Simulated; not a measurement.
## Ti$_{3}$Al$_{5}$ (Pmmm), a vibration from a frozen displacement

Theory: DFT PBEsol, scalar-relativistic, plane waves, PAW. The runs took a 420 eV cutoff, a Γ-centred 10×10×6 mesh and Gaussian smearing (0.15 eV). No spin polarisation. Energies are free energies at this smearing, counted from the undisturbed cell; pressure is positive in compression.

Reference structure (relaxed at this level; it needn't be the usual structure):

```yaml
crystal:
  lattice:
    - [3.88544, 0.00000, 0.00000]
    - [0.00000, 4.00179, 0.00000]
    - [0.00000, 0.00000, 8.05244]
  atoms:
    - { symbol: Ti, position: [0.00000, 0.50000, 0.26461] }
    - { symbol: Ti, position: [0.00000, 0.50000, 0.73539] }
    - { symbol: Ti, position: [0.50000, 0.50000, 0.00000] }
    - { symbol: Al, position: [0.00000, 0.00000, 0.00000] }
    - { symbol: Al, position: [0.00000, 0.00000, 0.50000] }
    - { symbol: Al, position: [0.50000, 0.50000, 0.50000] }
    - { symbol: Al, position: [0.50000, 0.00000, 0.24170] }
    - { symbol: Al, position: [0.50000, 0.00000, 0.75830] }
```

Every Al atom is moved by x along the Cartesian unit vector (0.577, 0.577, 0.577); the cell and all other atoms stay fixed. The cell's volume is 125.20 Å³; the moved atoms weigh 134.908 u together and the others 143.601 u.

```csv
x (Å),ΔE (meV/cell),total force on the moved atoms along the move (eV/Å),pressure (GPa)
-0.1000,108.25,2.1761,0.3206
-0.0500,26.96,1.0798,0.0703
0.0000,0.00,0.0000,-0.0129
0.0750,60.75,-1.6248,0.1745
```

Problem. What frequency belongs to this motion?

Solution. The force constant is k = −dF/dx = 21.623 eV/Å², from the parabola through x = -0.0500, 0 and 0.0750. In every cell the moved atoms swing against the rest, so the mass is μ = m₁m₂/(m₁ + m₂) = 69.559 u, and ν̃ = 521.5 cm⁻¹ × √(|k|/μ) = 291 cm⁻¹. The pattern needn't be a normal mode: ν̃² is then a weighted mean of the squared nonzero frequencies at the zone centre of this cell, so it lies between the lowest and the highest of them.

Problem. How far does the harmonic law reach?

Solution. At x = -0.100 Å, kx²/2 = 108.11 meV against the computed 108.25 meV (+0.1 %): the well is still close to harmonic there.

In a metal these slopes depend on the k mesh and the smearing.

Cost: 4 runs of about 7.4 core-minutes in all, on Arm Neoverse V2 (shared hosts).

The positive curvature at 291 cm⁻¹ shows a firm restoring force between the Al and Ti sublattices. Because each sublattice moves rigidly, Al–Al and Ti–Ti separations stay fixed, so the stiffness comes from the Ti–Al contacts, probably through Ti 3d–Al 3p hybridisation together with short-range repulsion. Inversion symmetry removes the cubic term along this path. The leading anharmonicity is therefore even, and the slight growth of force per displacement marks a weak hardening.

The pressure rises on displacement in either direction, which means that the force constant falls as the cell expands: the usual positive Grüneisen behaviour, as bonds weaken on stretching. In this orthorhombic cell the diagonal displacement mixes polar motions along three inequivalent axes, so the frequency can't be assigned to a single infrared band. Metallic screening removes the long-range field that would split longitudinal from transverse modes in an insulator. The positive average doesn't establish dynamical stability, since stiff modes could mask a soft one.
